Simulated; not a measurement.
Free-standing chains of the atoms of YTe, named by their start (strip: triangular double chain, ladder: square double chain); atoms and period are relaxed, and energies count from relaxed bulk YTe (Fm-3m, 29.33 Å³/atom, gap on the mesh 0.00 eV).

Level of theory: DFT PBE, scalar-relativistic, plane waves, PAW.

Cutoff 420 eV; k points 1×1×12 on the computed 2-atom cell (Γ-centred); Gaussian smearing, width 0.05 eV; collinear spin from starting moments 1.5 0.5 μB.

Start (dimerised chain):

```
CELL_PARAMETERS angstrom
9.00000 0.00000 0.00000
0.00000 9.30000 0.00000
0.00000 0.00000 5.55105
ATOMIC_POSITIONS crystal
Y 0.50000 0.50000 0.00000
Te 0.50000 0.50000 0.46500
```

Q: What does the relaxation give?

A: The free energy falls by 137 meV/atom.

```
excess energy (eV per host atom)                      : 1.629
period (Å)                                            : 5.683
gap on the mesh (eV)                                  : 0.69
highest filled level or Fermi level under vacuum (eV) : 4.00
size of the moment (μB per cell)                      : 1.00
```

Relaxed structure:
```yaml
crystal:
  lattice:
    - [9.00000, 0.00000, 0.00000]
    - [0.00000, 9.30000, 0.00000]
    - [0.00000, 0.00000, 5.68339]
  atoms:
    - { symbol: Y, position: [0.50000, 0.50000, 0.98253] }
    - { symbol: Te, position: [0.50000, 0.50000, 0.48247] }
```

Spin-orbit coupling is left out, which matters for the bands of heavy elements.

Each run keeps its start's symmetry and one magnetic start, so lower states can exist.

It took 19 s on 2 threads of AMD EPYC 9R45 96-Core Processor (Zen 5), on a shared host, peak memory 0.73 GiB.